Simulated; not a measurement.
**Strain response of NbPd3**

The calculation used DFT PBEsol, scalar-relativistic, plane waves, PAW. Run with 420 eV cutoff, 10×10×6 k-mesh, Gaussian smearing of 0.10 eV, no spin polarisation.

The relaxed crystal:

```
CELL_PARAMETERS angstrom
3.87746 0.00000 0.00000
0.00000 3.87746 0.00000
0.00000 0.00000 7.96599
ATOMIC_POSITIONS crystal
Nb 0.00000 0.00000 0.00000
Nb 0.50000 0.50000 0.50000
Pd 0.00000 0.50000 0.25000
Pd 0.50000 0.00000 0.25000
Pd 0.50000 0.50000 0.00000
Pd 0.50000 0.00000 0.75000
Pd 0.00000 0.50000 0.75000
Pd 0.00000 0.00000 0.50000
```

Deformation: c alone is stretched, the rest of the cell is held and the atoms relax, all within the symmetry that the strain leaves. Energies are extrapolated to zero smearing.

(1) Give the structure at -1.0 %.

Results:

(1)
```
CELL_PARAMETERS angstrom
3.87746 0.00000 0.00000
0.00000 3.87746 0.00000
0.00000 0.00000 7.88633
ATOMIC_POSITIONS crystal
Nb 0.00000 0.00000 0.00000
Nb 0.50000 0.50000 0.50000
Pd 0.00000 0.50000 0.25000
Pd 0.50000 0.00000 0.25000
Pd 0.50000 0.50000 0.00000
Pd 0.50000 0.00000 0.75000
Pd 0.00000 0.50000 0.75000
Pd 0.00000 0.00000 0.50000
```
Space group I4/mmm (139), 1.5 meV/atom over the relaxed crystal.

Cost: 7 of the runs behind this (PBEsol single point; inputs of 8 atoms) took 32 to 70 s of wall time each (median 49 s), on one thread of Arm Neoverse V1 or Arm Neoverse V2. Launch command: `dft run input.yaml --threads 1 --pin off --max-ram 2560MiB --backend cpu --events-out ev --progress --plain --runs-dir out`. The hosts were shared with other jobs. The program was a development build.
